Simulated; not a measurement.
# Nb (Im-3m): settings compared, part 2 of 2

The steps go on from the part before.

### Step 5. Single point, LDA+U, 18.06 Å³/atom (volume scaled by 0.98)

input.yaml

```yaml
crystal:
  lattice:
    - [-1.6527822138, 1.6527822138, 1.6527822138]
    - [1.6527822138, -1.6527822138, 1.6527822138]
    - [1.6527822138, 1.6527822138, -1.6527822138]
  atoms:
    - { symbol: Nb, position: [0.0, 0.0, 0.0] }
kpoints:
  mp_grid: { grid: [11, 11, 11] }
scf:
  occupations: { method: methfessel_paxton, width: 0.01 }
hamiltonian:
  xc: lda
  pseudopotentials: { kind: all_electron, lapw: { basis_error: 0.0005 } }
  hubbard:
    sites: [{ species: Nb, l: d, u_eff: 4 }]
    double_counting: fll
    projectors: ortho-atomic
output:
  forces: true
  stress: true
  eigenvalues: true
  hubbard: {}
```

Command:

```
$ dft run input.yaml --threads 1 --pin off --max-ram 2560MiB --backend cpu --events-out ev --progress --plain --runs-dir out
```

It took 5.3 s on 1 thread of Intel Xeon Platinum 8488C (Sapphire Rapids), shared host; peak memory 0.35 GiB.

It converged, with:

```yaml
Free_energy: -103831.2605 eV
Pressure: -6.1 GPa
Band_gap_on_the_k_mesh: none (metal or under the smearing width)
```

Caveat: U without spin polarisation on a metal has little footing; the U is typed as a test and isn't derived for this compound.

### Step 6. Single point, LDA+U, 18.43 Å³/atom

Edit input.yaml of step 5 so:

```diff
@@ -2,5 +2,5 @@
   lattice:
-    - [-1.6527822138, 1.6527822138, 1.6527822138]
-    - [1.6527822138, -1.6527822138, 1.6527822138]
-    - [1.6527822138, 1.6527822138, -1.6527822138]
+    - [-1.66395, 1.66395, 1.66395]
+    - [1.66395, -1.66395, 1.66395]
+    - [1.66395, 1.66395, -1.66395]
   atoms:
```

Potentials or basis: all-electron LAPW, scalar-relativistic.

Command:

```
$ dft run input.yaml --threads 1 --pin off --max-ram 2560MiB --backend cpu --events-out ev --progress --plain --runs-dir out
```

Run time: 4.8 s. Hardware: 1 thread of Intel Xeon Platinum 8488C (Sapphire Rapids), shared host; peak memory 0.34 GiB.

It converged, with:

- Free energy: -103831.2428 eV
- Pressure: -9.3 GPa
- Band gap on the k mesh: none (metal or under the smearing width)

Caveat: U without spin polarisation on a metal has little footing; the U is typed as a test and isn't derived for this compound.

### Step 7. Single point, LDA+U, 18.80 Å³/atom (volume scaled by 1.02)

Edit input.yaml of step 6 so:

```diff
@@ -2,5 +2,5 @@
   lattice:
-    - [-1.66395, 1.66395, 1.66395]
-    - [1.66395, -1.66395, 1.66395]
-    - [1.66395, 1.66395, -1.66395]
+    - [-1.6749698576, 1.6749698576, 1.6749698576]
+    - [1.6749698576, -1.6749698576, 1.6749698576]
+    - [1.6749698576, 1.6749698576, -1.6749698576]
   atoms:
```

Command:

```
$ dft run input.yaml --threads 1 --pin off --max-ram 2560MiB --backend cpu --events-out ev --progress --plain --runs-dir out
```

Wall time 5.2 s (1 thread of Intel Xeon Platinum 8488C (Sapphire Rapids), shared host); peak memory 0.34 GiB.

The run converged. Its results:

* Free energy: -103831.2179 eV
* Pressure: -12.3 GPa
* Band gap on the k mesh: none (metal or under the smearing width)

Caveat: U without spin polarisation on a metal has little footing; the U is typed as a test and isn't derived for this compound.

### Step 8. Single point, LDA+U, 19.17 Å³/atom (volume scaled by 1.04)

Edit input.yaml of step 7 so:

```diff
@@ -2,5 +2,5 @@
   lattice:
-    - [-1.6749698576, 1.6749698576, 1.6749698576]
-    - [1.6749698576, -1.6749698576, 1.6749698576]
-    - [1.6749698576, 1.6749698576, -1.6749698576]
+    - [-1.68584659, 1.68584659, 1.68584659]
+    - [1.68584659, -1.68584659, 1.68584659]
+    - [1.68584659, 1.68584659, -1.68584659]
   atoms:
```

Command:

```
$ dft run input.yaml --threads 1 --pin off --max-ram 2560MiB --backend cpu --events-out ev --progress --plain --runs-dir out
```

It took 4.9 s on 1 thread of Intel Xeon Platinum 8488C (Sapphire Rapids), shared host; peak memory 0.34 GiB.

The run converged. Its results:

- Free energy: -103831.1867 eV
- Pressure: -14.9 GPa
- Band gap on the k mesh: none (metal or under the smearing width)

Caveat: U without spin polarisation on a metal has little footing; the U is typed as a test and isn't derived for this compound.

### Step 9. Single point, LDA+U, 19.53 Å³/atom (volume scaled by 1.06)

Edit input.yaml of step 8 so:

```diff
@@ -2,5 +2,5 @@
   lattice:
-    - [-1.68584659, 1.68584659, 1.68584659]
-    - [1.68584659, -1.68584659, 1.68584659]
-    - [1.68584659, 1.68584659, -1.68584659]
+    - [-1.6965847559, 1.6965847559, 1.6965847559]
+    - [1.6965847559, -1.6965847559, 1.6965847559]
+    - [1.6965847559, 1.6965847559, -1.6965847559]
   atoms:
```

Potentials or basis: all-electron LAPW, scalar-relativistic.

Command:

```
$ dft run input.yaml --threads 1 --pin off --max-ram 2560MiB --backend cpu --events-out ev --progress --plain --runs-dir out
```

It took 5.3 s on 1 thread of Intel Xeon Platinum 8488C (Sapphire Rapids), shared host; peak memory 0.34 GiB.

It converged, with:

```
Free energy            : -103831.1496 eV
Pressure               : -17.2 GPa
Band gap on the k mesh : none (metal or under the smearing width)
```

Caveat: U without spin polarisation on a metal has little footing; the U is typed as a test and isn't derived for this compound.

### Step 10. Equation of state, LDA+U

No new run: the results of the series are fitted here.

What came out:

* Equilibrium volume: 17.43 Å³/atom
* Bulk modulus: 183 GPa
* Pressure derivative of the bulk modulus: 3.1 (rough: it moves with the points fitted)

Energy against volume, from the lowest point:
```tsv
volume (Å³/atom)	energy (meV/atom)
17.322	0.00
17.691	1.84
18.060	11.80
18.428	29.49
18.797	54.36
19.165	85.64
19.534	122.66
```

Caveat: the U is typed as a test and isn't derived for this compound.

### Step 11. Phonons, PBEsol-PBE

input.yaml

```yaml
crystal:
  lattice:
    - [-1.66395, 1.66395, 1.66395]
    - [1.66395, -1.66395, 1.66395]
    - [1.66395, 1.66395, -1.66395]
  atoms:
    - { symbol: Nb, position: [0.0, 0.0, 0.0] }
kpoints:
  mp_grid: { grid: [12, 12, 12] }
scf:
  occupations: { method: gaussian, width: 0.01 }
  lower_state_search: "off"
hamiltonian:
  xc: { exchange: pbesol, correlation: pbe }
  pseudopotentials: { kind: all_electron, lapw: { basis_error: 0.001 } }
output: {}
phonons:
  method: fd
  supercell: [2, 2, 2]
  qpath:
    path:
      - [0.0, 0.0, 0.0]
      - [0.5, -0.5, 0.5]
      - [0.0, 0.0, 0.5]
      - [0.0, 0.0, 0.0]
      - [0.25, 0.25, 0.25]
      - [0.5, -0.5, 0.5]
    npoints: 8
```

Potentials or basis: all-electron LAPW, scalar-relativistic.

Command:

```
$ dft run input.yaml --threads 1 --pin off --max-ram 2560MiB --backend cpu --events-out ev --progress --plain --runs-dir out
```

Log:

```text
Warning: RAYON_NUM_THREADS=1 ignored (pool sized by the plan → 1); use --threads N
LAPW: plane waves up to 7.792 Å⁻¹, error target 1.0e-3 eV per atom; small_component_spin mean_spin; Nb in spheres of 1.398 Å, 29 of its electrons in bands, Dirac shells [] (how accurate: hamiltonian.pseudopotentials.lapw.basis_error, Limitations)
Engine: dft, x86_64-unknown-linux-gnu
Pseudopotentials: kind: all_electron
Pseudopotential: Nb, LAPW, valence charge 29, lapw/all_electron/scalar/gaussian/Nb, Koelling and Harmon's equation, gaussian nucleus
Functional definition: unnamed
  exchange = pbe_x(mu = 0.12345679012345678)
[... 72 lines left out ...]
  k-point 15: bands = ["-322.9034", "-322.9034", "-322.9034", "-322.9034", "-322.9034", "-322.9034", "-322.9034", "-322.9034", "-322.9034", "-322.9034", "-322.9034", "-322.9034", "-322.9034", "-322.9034", "-322.9034", "-322.9034", "-322.9034", "-322.9034", "-322.9034", "-322.9034", "-322.9034", "-322.9034", "-322.9034", "-322.9034", "-172.7294", "-172.7294", "-172.7294", "-172.7294", "-172.7294", "-172.7294", "-172.7294", "-172.7294", "-172.7294", "-172.7294", "-172.7294", "-172.7294", "-172.7294", "-172.7294", "-172.7294", "-172.7294", "-172.7133", "-172.7133", "-172.7133", "-172.7133", "-172.7133", "-172.7133", "-172.7133", "-172.7133", "-172.7133", "-172.7133", "-172.7133", "-172.7133", "-172.7133", "-172.7133", "-172.7133", "-172.7133", "-172.7133", "-172.7133", "-172.7133", "-172.7133", "-172.7133", "-172.7133", "-172.7133", "-172.7133", "-34.7409", "-34.7409", "-34.7409", "-34.7409", "-34.7409", "-34.7409", "-34.7044", "-34.7044", "-11.0158", "-11.0158", "-11.0158", "-11.0158", "-11.0158", "-11.0158", "-10.9756", "-10.9756", "-10.9756", "-10.9756", "-10.9756", "-10.9756", "-10.7576", "-10.7576", "-10.7576", "-10.7576", "-10.7576", "-10.7576", "-10.7576", "-10.7576", "-10.7576", "-10.7576", "-10.7576", "-10.7576", "16.7487", "16.7487", "16.7487", "16.7487", "16.7487", "16.7487", "18.2086", "18.2086", "18.2086", "18.2086", "18.2086", "18.2086", "18.2705", "18.2705", "18.2705", "18.2705", "18.2705", "18.2705", "20.2612", "20.2612", "20.2612", "20.2612", "20.2612", "20.2612", "20.2612", "20.2612", "20.2612", "20.2612", "20.2612", "20.2612", "21.7993", "21.7993", "21.7993", "21.7993", "21.7993", "21.7993", "23.3537", "23.3537", "23.3537", "23.3537", "23.9167", "23.9167", "23.9167", "23.9167", "23.9167", "23.9167", "28.4347", "28.4347", "30.9638", "30.9638", "30.9638", "30.9638", "30.9638", "30.9638", "33.6693", "33.6693"]
--- Phonons: 1 displaced member + reference (amplitude 0.01 Å, Σ member SCF iterations 9) ---
  symmetry images taken by strict's conditions (phonons.symmetry_images: auto; settled by no image being taken that strict refuses)
  ASR residual: 2.786e-5 → 0.000e0 eV/Å²; symmetrization residual: 1.776e-15 eV/Å²
  largest component of a force at the reference: 3.2e-30 eV/Å
  ASR residual per site (eV/Å²): 2.79e-5
  Γ frequencies (cm⁻¹): 0.00 0.00 0.00
  density of states and harmonic sums: on the 26×26×26 q-mesh, interpolated from the force constants of a 2×2×2 supercell (no non-analytic term)
  largest difference from the sums on the solved wave vectors: F 6.67e-2 eV, S 9.90e-5 and C_V 3.23e-5 eV/K
  zero-point energy: 0.032299 eV/cell   skipped modes (ω ≤ 0): 3   left out of the sums: 5.69e-5 of the cell's modes: C_V's classical limit lies that fraction below 3 k_B per atom; for a crystal, a wire or a layer, F and S can be off by more, and a phonons.interpolated_qmesh denser along its periods is the remedy for the sampling
```

phbands.tsv:

```text
# q_distance	omega_0_inv_cm	omega_1_inv_cm	omega_2_inv_cm	omega_0_thz	omega_1_thz	omega_2_thz
# format = dft-phbands/1
# lo_to_splitting: not included (the non-analytic LO-TO correction is not applied to the interpolated dynamical matrix; polar crystals: no LO-TO splitting at GAMMA, and LO and other optical branches, acoustic branches and sound speeds, and with them the density of states and the thermodynamics, can be off between the wave vectors that the force constants were sampled on, most near GAMMA; a larger extent of the force constants narrows that region and is not shown to mend the acoustic slopes)
0.000000	0.000000	0.000000	0.000000	0.000000	0.000000	0.000000
0.236004	48.874061	51.154869	51.154869	1.465207	1.533584	1.533584
0.472008	94.495222	98.530648	98.530648	2.832895	2.953875	2.953875
0.708012	134.143486	139.011551	139.011551	4.021521	4.167461	4.167461
0.944017	166.048750	170.675337	170.675337	4.978016	5.116718	5.116718
1.180021	189.585522	193.060629	193.060629	5.683631	5.787812	5.787812
[... 33 lines left out ...]
7.623899	213.399915	215.583939	215.583939	6.397569	6.463044	6.463044
7.828284	216.566144	216.566144	216.566144	6.492490	6.492490	6.492490
```

phdos.tsv:

```text
# omega_inv_cm	omega_thz	g_bin_mean(omega)[modes/inv_cm]
# format = dft-phdos/2
# interpolated_qmesh = 26 26 26
# force_constants_supercell = 2 2 2
# lo_to_splitting: not included (the non-analytic LO-TO correction is not applied to the interpolated dynamical matrix; polar crystals: no LO-TO splitting at GAMMA, and LO and other optical branches, acoustic branches and sound speeds, and with them the density of states and the thermodynamics, can be off between the wave vectors that the force constants were sampled on, most near GAMMA; a larger extent of the force constants narrows that region and is not shown to mend the acoustic slopes)
# g_bin_mean(omega): the modes in a bin one row spacing wide, centred on omega, divided by that spacing. A flat band (one whose frequency is the same at every q-point) is counted whole in the row whose bin holds it (on the edge of two bins, in the lower row). The modes of the run's own cell are the sum of g_bin_mean times the row spacing in inv_cm (a plain sum, not the trapezoid rule); for a one-atom cell on a GAMMA-only q-mesh every row is zero, so that sum is 0, not 3
0.000000	0.000000	1.435641e-9
0.433132	0.012985	3.732667e-8
0.866265	0.025970	1.406928e-7
1.299397	0.038955	3.129697e-7
1.732529	0.051940	5.541574e-7
2.165661	0.064925	8.642559e-7
[... 493 lines left out ...]
216.133011	6.479505	3.951014e-3
216.566144	6.492490	5.709105e-4
```

It took 5 min on 1 thread of Intel Xeon Platinum 8488C (Sapphire Rapids), shared host; peak memory 1.3 GiB.

### Step 12. Against experiment

Step 10. Measured bulk modulus of Nb: 169 GPa (quoted in “Pressure effects on the electronic structure and superconductivity of (TaNb)0.67(HfZrTi)0.33 high entropy alloy”, 2019, arxiv:1910.08312). This calculation gives 183 GPa (+8.1 %). The fit is for a static lattice scaled at fixed shape and fixed fractional positions.
